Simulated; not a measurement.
# ⁶⁷Zn nuclear quadrupole resonance in BaZnCO₃F₂

Cell: a Materials Project structure (computed, not necessarily an observed phase), atoms as given.

Space group P6_3/m (No. 176); a = 4.9202, c = 10.1336 Å, γ = 120.00°.

```
site  Wyckoff  site symmetry       x       y       z
  Ba       2b           -3..  0.0000  0.0000  0.0000
  Zn       2c           -6..  0.3333  0.6667  0.2500
   C       2d           -6..  0.6667  0.3333  0.2500
   O       6h            m..  0.6207  0.7238  0.7500
   F       4f            3..  0.6667  0.3333  0.9521
```

One atom of each set is listed.

All values are calculated (DFT, PBE, plane waves and PAW, scalar-relativistic, 420 eV cutoff, Γ-centred 5×5×3 k-points, Fermi–Dirac smearing 0.02 eV), not measured.

⁶⁷Zn: I = 5/2, Q = 122.0 mb (year-2017 value). Static lattice, zero field.

**Question.** Predict the zero-field ⁶⁷Zn lines of each site.

**Answer.** For I = 5/2 and η = 0 the lines are 3|C_Q|/20 and twice that; η pulls their ratio below 2.

```csv
site,atoms,V_zz (10²¹ V/m²),C_Q (MHz),η,line frequencies (MHz)
Zn,2,-1.85,-5.45,0.00,"0.818, 1.64"
```

An axis of threefold or higher order runs through Zn, so V_zz lies along it and η is zero.

Run time: the run behind this (16 atoms in its input) took 18 s of wall time on one thread of Arm Neoverse V2. Command: `dft run input.yaml --threads 1 --pin off --max-ram 2560MiB --backend cpu --events-out ev --progress --plain --runs-dir out`. The host was shared with other jobs. The program was a development build.
